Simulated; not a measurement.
The system is BiBrO.

```xyz
6
Lattice="3.9160 0.0000 0.0000 0.0000 3.9160 0.0000 0.0000 0.0000 8.0770" Properties=species:S:1:pos:R:3 pbc="T T T"
Bi    1.9580    0.0000    6.8331
Bi    0.0000    1.9580    1.2439
Br    1.9580    0.0000    2.8027
Br    0.0000    1.9580    5.2743
O     1.9580    1.9580    0.0000
O     0.0000    0.0000    0.0000
```

| Item | Value |
| --- | --- |
| Program | unnamed code |
| Task | relaxation of cell and atoms |
| Functional | PBE |
| Potentials or basis | built-in PAW |
| Cutoff | 420 eV (not typed: the program's choice for these potentials) |
| k mesh | 7 × 7 × 4 |
| Occupations | fermi-dirac, width 0.05 eV |
| Spin | no spin polarisation |

At the start: volume 20.64 Å³/atom.

Task: How do energy, volume and symmetry change on relaxing?

Result: It ends after 14 steps and the volume is 24.15 Å³/atom (+17.0 %); space group P4/nmm (No. 129, to 0.05 Å).

The path:
```tsv
step	energy change (eV)	largest force (eV/Å)	volume (Å³)
1	0.0000	0.4087	123.86
2	-0.0565	0.2463	133.23
3	-0.0837	0.0472	132.85
4	-0.0912	0.0191	134.25
5	-0.0906	0.0171	136.00
6	-0.0906	0.0096	135.99
7	-0.1228	0.0148	135.99
8	-0.1269	0.0027	138.86
9	-0.1255	0.0162	141.51
10	-0.1249	0.0048	141.94
11	-0.1361	0.0072	141.94
12	-0.1349	0.0104	143.98
13	-0.1339	0.0031	144.89
14	-0.1383	0.0041	144.89
```

Final structure:
```yaml
crystal:
  lattice:
    - [3.94914, 0.00000, 0.00000]
    - [0.00000, 3.94914, 0.00000]
    - [0.00000, 0.00000, 9.29048]
  atoms:
    - { symbol: Bi, position: [0.50000, 0.00000, 0.86366] }
    - { symbol: Bi, position: [0.00000, 0.50000, 0.13634] }
    - { symbol: Br, position: [0.50000, 0.00000, 0.30984] }
    - { symbol: Br, position: [0.00000, 0.50000, 0.69016] }
    - { symbol: O, position: [0.50000, 0.50000, 0.00000] }
    - { symbol: O, position: [0.00000, 0.00000, 0.00000] }
```

Caveat: the volume moved by over 15 %; the plane-wave basis is chosen anew once the cell has moved, so the energies of steps on either side of that aren't comparable; this functional lacks dispersion, which binds the layers, so the pressure and a relaxed spacing across them are unreliable, and here the layers came unbound; the volume moved by +17 % from the deposited cell, more than functionals usually miss.

The PBE cell relaxation behind this (6 atoms in its input) took 56 s of wall time on 2 threads of Arm Neoverse V1, with a peak memory of 0.46 GiB. Launch command: `dft run input.yaml --threads 2 --pin off --max-ram 5632MiB --backend cpu --events-out ev --progress --plain --runs-dir out`. The host was shared, and the program was a development build.
